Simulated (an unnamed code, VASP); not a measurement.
**One calculation of TiH2, two programs**

```
Ti H
1.0
    -1.59650    1.59650    2.13350
     1.59650   -1.59650    2.13350
     1.59650    1.59650   -2.13350
Ti H
1 2
Direct
  0.00000 0.00000 0.00000
  0.25000 0.75000 0.50000
  0.75000 0.25000 0.50000
```

Alike in both runs: task single point; functional PBE; k mesh 12 × 12 × 12; occupations gaussian, width 0.02 eV; no spin polarisation.

|  | VASP | unnamed code |
| --- | --- | --- |
| version | VASP 6.6.1 | unnamed code |
| potentials or method | VASP PAW PBE potentials, release 64 (Ti_sv, H) | unnamed-code PAW |
| plane-wave cutoff (eV) | 520 | 420 |
| valence electrons in the cell | 14 | 14 |

|  | VASP | unnamed code | unnamed code less VASP |
| --- | --- | --- | --- |
| gap on the k mesh at the Fermi level (eV) | none | none | - |
| pressure (GPa) | -1.1 | -1.1 | 0.00 |
| largest component of the traceless stress (GPa) | 0.35 | 0.35 | -0.006 |

A gap of «none» marks a metal or a gap that the smearing closes. The functional is the same, so the differences come from potentials, cutoffs and numerics.

How long it took:

|  | VASP | unnamed code |
| --- | --- | --- |
| wall time | not given | 2.5 s |
| run on | 1 core | 1 thread |
| processor | Intel Xeon Platinum 8488C (Sapphire Rapids) | Intel Xeon at 2.3 GHz |
| launch command | `mpirun -np 1 vasp_std > vasp.out` | `dft run input.yaml --threads 1 --pin off --max-ram 3584MiB --backend cpu --events-out ev --progress --plain --runs-dir out` |

Each run was timed once on a shared host, so it is rough. A run may also have computed things that aren't shown. The unnamed code was a development build.
